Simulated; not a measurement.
Input for the program (plane-wave DFT, PAW):

```yaml
crystal:
  lattice:
    - [-2.4565666921, 2.4565666921, 7.5670483601]
    - [2.4565666921, -2.4565666921, 7.5670483601]
    - [2.4565666921, 2.4565666921, -7.5670483601]
  atoms:
    - { symbol: Ba, position: [0.0, 0.0, 0.0] }
    - { symbol: Ba, position: [0.75, 0.25, 0.5] }
    - { symbol: Ge, position: [0.4167783995, 0.4167783995, 0.0] }
    - { symbol: Ge, position: [0.1667783995, 0.6667783995, 0.5] }
    - { symbol: Ge, position: [0.3332216005, 0.8332216005, 0.5] }
    - { symbol: Ge, position: [0.5832216005, 0.5832216005, 0.0] }
basis:
  ecutwfc: 420
kpoints:
  mp_grid: { grid: [10, 10, 10] }
hamiltonian:
  xc: pbe
scf:
  occupations: { method: gaussian, width: 0.1 }
output:
  forces: true
  stress: true
  eigenvalues: true
  write_density: true
  write_potential: true
  elf: true
  volumetric_format: npy
relax:
  adjacent_minimum: "off"
  f_tol: 0.01
  max_steps: 30
  cell: { stress_tol: 0.1, fix: [volume] }
```

Run as
```bash
dft run input.yaml --threads 1 --pin off --max-ram 2560MiB --backend cpu --events-out ev --progress --plain --runs-dir out
```

The calculation used DFT PBE, scalar-relativistic, plane waves, PAW.

From the run's log, abridged:

```
Pseudopotentials: kind: paw
Pseudopotential: Ba, paw, valence charge 10, recommended cutoff 420 eV (normal)
Pseudopotential: Ge, paw, valence charge 14, recommended cutoff 420 eV (normal)
Functional definition: PBE
Crystal: 6 atoms, lattice volume = 182.660 Å³
Basis set: ecut = 420 eV, 3557 PW (Γ), FFT grids on a1−a2, a2, a1+a3, exchange–correlation on 96×120×72 points (8 copies of the dense FFT grid, shifted against one another)
Bands: 46, of which v1, the nominal top of the filled ones, is band 38 counted from 1 (37 counted from 0)
Symmetry: 16 space group operations
Space group: I41/amd (ITA 141), of the structure as read, at distance tolerance 5.7e-5 Å
k-points: 102 of 1000
Initial density: superposition of atomic densities (neutral atoms: chi_scale 0, normalization atom), corrected by the library's trained network
Initial wavefunctions: pseudopotential atomic-orbital guess
Functional: x = pbe(κ = 0.804, μ = 0.21951497), c = pbe(β = 0.06672455)
SCF iter   1: F=—  HF=-29082.090705 eV  |F-HF|=—  |Δ(HF+E_count)|=         —  Δρ=1.72e-3  dr2=9.80e-3  ethr=1.77e-3  ⟨swp⟩=8.9  Hψ=20733  notcnv=0
SCF iter   2: F=—  HF=-29082.089076 eV  |F-HF|=—  |Δ(HF+E_count)|=   1.63e-3  Δρ=1.12e-3  dr2=5.92e-3  ethr=1.29e-5  ⟨swp⟩=2.3  Hψ=9281  notcnv=0  defer=1
SCF iter   3: F=—  HF=-29082.088783 eV  |F-HF|=—  |Δ(HF+E_count)|=   2.93e-4  Δρ=7.22e-4  dr2=7.41e-4  ethr=7.79e-6  ⟨swp⟩=2.0  Hψ=8096  notcnv=0  defer=1
SCF iter   4: F=—  HF=-29082.087932 eV  |F-HF|=—  |Δ(HF+E_count)|=   8.52e-4  Δρ=2.94e-4  dr2=1.61e-4  ethr=9.75e-7  ⟨swp⟩=2.0  Hψ=8091  notcnv=0  defer=1
SCF iter   5: F=—  HF=-29082.087815 eV  |F-HF|=—  |Δ(HF+E_count)|=   1.16e-4  Δρ=1.13e-4  dr2=3.22e-5  ethr=2.12e-7  ⟨swp⟩=2.0  Hψ=8096  notcnv=0  defer=1
SCF iter   6: F=—  HF=-29082.087860 eV  |F-HF|=—  |Δ(HF+E_count)|=   4.47e-5  Δρ=2.20e-5  dr2=1.50e-6  ethr=4.24e-8  ⟨swp⟩=2.0  Hψ=8104  notcnv=0  defer=1
SCF iter   7: F=—  HF=-29082.087860 eV  |F-HF|=—  |Δ(HF+E_count)|=   6.74e-7  Δρ=7.01e-6  dr2=1.23e-7  ethr=1.97e-9  ⟨swp⟩=3.0  Hψ=8460  notcnv=0  defer=1
SCF iter   8: F=-29082.087860 eV  HF=-29082.087860 eV  |F-HF|=2.75e-8  |Δ(HF+E_count)|=   8.55e-9  Δρ=2.78e-6  dr2=2.02e-8  ethr=1.32e-10  ⟨swp⟩=13.4  Hψ=33380  notcnv=0
SCF 1 converged in 8 iterations: F = -29082.087860 eV  dr2 = 2.02e-8
relax step   1: F+E_penalty+E_count = -29082.08786038 eV  Δ(F+E_penalty+E_count) = +0.000e0 eV  max|allowed force component| = 5.214e-2 eV/Å  Δτ_max = 0.0000 Å  P = -2.054 GPa  Ω = 182.660 Å³  fix = [volume]  reactions: volume -2.054 GPa (8 SCF iters, dr2 threshold 1.00e-7 eV, accepted)
Initial density: handed on by an earlier stage of this run
Initial wavefunctions: those handed on with the density
SCF iter   1: F=—  HF=-29082.088510 eV  |F-HF|=—  |Δ(HF+E_count)|=         —  Δρ=1.81e-4  dr2=4.81e-5  ethr=5.73e-8  ⟨swp⟩=2.8  Hψ=21306  notcnv=0
SCF iter   2: F=—  HF=-29082.088474 eV  |F-HF|=—  |Δ(HF+E_count)|=   3.64e-5  Δρ=1.06e-4  dr2=1.93e-5  ethr=5.73e-8  ⟨swp⟩=1.0  Hψ=4692  notcnv=0
SCF iter   3: F=—  HF=-29082.088470 eV  |F-HF|=—  |Δ(HF+E_count)|=   4.09e-6  Δρ=1.45e-5  dr2=6.98e-7  ethr=2.54e-8  ⟨swp⟩=2.0  Hψ=5688  notcnv=0
SCF iter   4: F=—  HF=-29082.088469 eV  |F-HF|=—  |Δ(HF+E_count)|=   4.01e-8  Δρ=7.74e-6  dr2=1.11e-7  ethr=2.24e-10  ⟨swp⟩=10.7  Hψ=35927  notcnv=0
SCF iter   5: F=-29082.088469 eV  HF=-29082.088469 eV  |F-HF|=3.43e-9  |Δ(HF+E_count)|=   1.04e-7  Δρ=2.80e-6  dr2=2.59e-8  ethr=1.46e-10  ⟨swp⟩=8.2  Hψ=30981  notcnv=0
SCF 2 converged in 5 iterations: F = -29082.088469 eV  dr2 = 2.59e-8
relax step   2: F+E_penalty+E_count = -29082.08846936 eV  Δ(F+E_penalty+E_count) = -6.090e-4 eV  max|allowed force component| = 1.701e-2 eV/Å  Δτ_max = 0.0028 Å  P = -2.026 GPa  Ω = 182.660 Å³  fix = [volume]  reactions: volume -2.026 GPa (5 SCF iters, dr2 threshold 1.70e-7 eV, accepted)
SCF iter   1: F=—  HF=-29082.088579 eV  |F-HF|=—  |Δ(HF+E_count)|=         —  Δρ=8.83e-5  dr2=1.32e-5  ethr=1.55e-8  ⟨swp⟩=2.8  Hψ=21299  notcnv=0
SCF iter   2: F=—  HF=-29082.088548 eV  |F-HF|=—  |Δ(HF+E_count)|=   3.17e-5  Δρ=5.23e-5  dr2=5.46e-6  ethr=1.55e-8  ⟨swp⟩=1.0  Hψ=4692  notcnv=0
SCF iter   3: F=—  HF=-29082.088546 eV  |F-HF|=—  |Δ(HF+E_count)|=   1.19e-6  Δρ=8.43e-6  dr2=2.20e-7  ethr=7.18e-9  ⟨swp⟩=2.0  Hψ=5625  notcnv=0
SCF iter   4: F=—  HF=-29082.088546 eV  |F-HF|=—  |Δ(HF+E_count)|=   2.21e-8  Δρ=4.22e-6  dr2=4.26e-8  ethr=2.89e-10  ⟨swp⟩=2.0  Hψ=8371  notcnv=0
SCF iter   5: F=-29082.088546 eV  HF=-29082.088546 eV  |F-HF|=7.71e-10  |Δ(HF+E_count)|=   2.13e-8  Δρ=1.59e-6  dr2=8.07e-9  ethr=2.38e-11  ⟨swp⟩=7.7  Hψ=29180  notcnv=0
SCF 3 converged in 5 iterations: F = -29082.088546 eV  dr2 = 8.07e-9
relax step   3: F+E_penalty+E_count = -29082.08854641 eV  Δ(F+E_penalty+E_count) = -7.705e-5 eV  max|allowed force component| = 6.068e-4 eV/Å  Δτ_max = 0.0012 Å  P = -2.011 GPa  Ω = 182.660 Å³  energy of the carried Pulay correction = -2.480e-18 eV  fix = [volume]  reactions: volume -2.011 GPa (5 SCF iters, dr2 threshold 1.81e-8 eV, accepted)
Initial wavefunctions: pseudopotential atomic-orbital guess (no wavefunctions were taken with the density)
SCF iter   1: F=—  HF=-29082.088146 eV  |F-HF|=—  |Δ(HF+E_count)|=         —  Δρ=1.14e-4  dr2=5.12e-7  ethr=4.14e-7  ⟨swp⟩=3.0  Hψ=31265  notcnv=0
SCF iter   2: F=—  HF=-29082.088457 eV  |F-HF|=—  |Δ(HF+E_count)|=   3.10e-4  Δρ=5.75e-5  dr2=1.29e-7  ethr=6.73e-10  ⟨swp⟩=2.2  Hψ=8612  notcnv=0
SCF iter   3: F=—  HF=-29082.088547 eV  |F-HF|=—  |Δ(HF+E_count)|=   9.07e-5  Δρ=2.05e-6  dr2=2.92e-9  ethr=1.70e-10  ⟨swp⟩=3.0  Hψ=8525  notcnv=0
SCF iter   4: F=—  HF=-29082.088547 eV  |F-HF|=—  |Δ(HF+E_count)|=   4.12e-8  Δρ=5.15e-7  dr2=6.64e-10  ethr=1.00e-12  ⟨swp⟩=9.1  Hψ=28398  notcnv=0
SCF iter   5: F=-29082.088547 eV  HF=-29082.088547 eV  |F-HF|=1.89e-10  |Δ(HF+E_count)|=  9.86e-10  Δρ=2.37e-7  dr2=2.23e-10  ethr=1.00e-12  ⟨swp⟩=6.0  Hψ=24184  notcnv=0
SCF 4 converged in 5 iterations: F = -29082.088547 eV  dr2 = 2.23e-10
SCF converged after 5 iterations
Free energy (F): -29082.088547 eV
Harris-Foulkes:  -29082.088547 eV  (|F-HF|=1.89e-10)
Internal energy: -29082.075491 eV  (E = F + TS)
E sigma→0 (E₀):  -29082.082019 eV
Entropy (-TS):   -0.013056 eV (-2.176 meV/atom)
Fermi energy:    8.085480 eV
--- Per-component energies (eV) ---
  E_band       = -700.902423
  E_kinetic    = 776.343033
  E_local      = -11292.282705  (includes V_loc(G=0)·N_el)
  E_nonlocal   = 1779.728250
  E_hartree    = 4936.326739
  E_xc         = -636.859653
  E_vxc        = -527.361612  (∫ρ·V_xc dr)
  E_paw        = -18523.663978  (= ΣΔE_a)
  E_vpaw       = -1309.984195  (= ΣTr[D̂ρ^β])
  E_aug_tail   = 0.001309  (compensation charges beyond the density's cutoff)
  E_ewald      = -6121.668487
  E_smearing   = -0.013056  (= −TS)
--- Forces (eV/Å), atoms counted from 1 ---
  atom   1  Ba     0.00000000     0.00000000     0.00000000
  atom   2  Ba     0.00000000     0.00000000     0.00000000
  atom   3  Ge     0.00000000     0.00000000    -0.00061762
  atom   4  Ge     0.00000000     0.00000000    -0.00061762
  atom   5  Ge     0.00000000     0.00000000     0.00061762
  atom   6  Ge     0.00000000     0.00000000     0.00061762
--- Stress (GPa, compression-positive) ---
       -2.011063       0.000000       0.000000
        0.000000      -2.011063       0.000000
        0.000000       0.000000      -2.010139
  P = ⅓ Tr σ = -2.0108 GPa (-20.108 kbar)
--- Band table (eV; the first three rows and the last of 102) ---
  k-point 0: bands = ["-19.6690", "-19.6423", "-16.2152", "-16.2043", "-16.1652", "-16.1652", "-16.1396", "-16.1112", "-16.1112", "-16.1099", "-16.1004", "-16.0967", "-16.0787", "-16.0613", "-16.0521", "-16.0325", "-16.0325", "-16.0319", "-16.0269", "-16.0269", "-15.9830", "-15.9741", "-5.1799", "-4.8738", "-4.8738", "-4.8573", "-4.8573", "-4.7507", "-2.2386", "-0.0211", "0.1660", "4.2891", "5.7773", "5.7773", "6.5903", "6.8677", "6.8677", "7.2356", "9.0408", "9.0966", "9.9664", "10.2787", "10.2787", "10.8917", "11.0543", "11.0543"]
  k-point 1: bands = ["-19.6674", "-19.6421", "-16.2169", "-16.2060", "-16.1668", "-16.1629", "-16.1448", "-16.1150", "-16.1090", "-16.1062", "-16.0995", "-16.0918", "-16.0773", "-16.0628", "-16.0538", "-16.0362", "-16.0317", "-16.0283", "-16.0261", "-16.0261", "-15.9831", "-15.9743", "-5.1593", "-4.9006", "-4.8938", "-4.8889", "-4.8706", "-4.7488", "-2.1101", "0.0020", "0.1534", "3.8819", "5.3215", "6.2830", "6.3439", "6.7532", "6.9165", "7.8311", "9.0543", "9.1556", "9.4843", "10.0380", "10.0755", "10.8586", "11.1012", "11.2751"]
  k-point 2: bands = ["-19.6631", "-19.6419", "-16.2205", "-16.2103", "-16.1707", "-16.1572", "-16.1547", "-16.1210", "-16.1061", "-16.0971", "-16.0970", "-16.0834", "-16.0740", "-16.0663", "-16.0579", "-16.0403", "-16.0294", "-16.0248", "-16.0242", "-16.0242", "-15.9831", "-15.9750", "-5.1071", "-4.9828", "-4.9411", "-4.9214", "-4.9022", "-4.7510", "-1.8111", "0.0281", "0.0943", "3.2029", "4.9061", "5.8195", "6.5935", "7.0018", "7.1015", "8.0956", "9.0238", "9.4057", "9.4425", "9.5651", "9.8419", "11.4197", "11.6979", "11.8288"]
  k-point 101: bands = ["-19.6557", "-19.6557", "-16.2097", "-16.2097", "-16.1657", "-16.1657", "-16.1263", "-16.1263", "-16.1096", "-16.1096", "-16.1056", "-16.1056", "-16.0563", "-16.0563", "-16.0469", "-16.0469", "-16.0394", "-16.0394", "-16.0212", "-16.0212", "-15.9789", "-15.9789", "-4.9880", "-4.9880", "-4.9163", "-4.9163", "-4.8139", "-4.8139", "-1.5578", "-1.5578", "2.3840", "2.3840", "5.7970", "5.7970", "6.8469", "6.8469", "6.9528", "6.9528", "9.1310", "9.1310", "9.8775", "9.8775", "10.7406", "10.7406", "11.3086", "11.3086"]
--- Relaxed structure (3 steps of the walk, 3 accepted, 1 SCFs on fresh bases) ---
  F+E_penalty+E_count = -29082.08854724 eV   max|allowed force component| = 6.176e-4 eV/Å   (the final SCF, on the basis selected at the relaxed cell)
  cell:  # Å, volume = 182.6601 Å³
    - [-2.45877959, 2.45877959, 7.55343376]
    - [2.45877959, -2.45877959, 7.55343376]
    - [2.45877959, 2.45877959, -7.55343376]
  atoms:
    - { symbol: Ba, position: [0.0, 0.0, 0.0] }
    - { symbol: Ba, position: [0.74999999, 0.24999999, 0.49999999] }
    - { symbol: Ge, position: [0.41704394, 0.41704394, 0.0] }
    - { symbol: Ge, position: [0.16704394, 0.66704394, 0.5] }
    - { symbol: Ge, position: [0.33295605, 0.83295605, 0.49999999] }
    - { symbol: Ge, position: [0.58295605, 0.58295605, 0.0] }
```

The relaxation met its thresholds.

Time: 110 s on 1 thread of Intel(R) Xeon(R) 6975P-C (Granite Rapids), on a shared host, peak memory 0.92 GiB.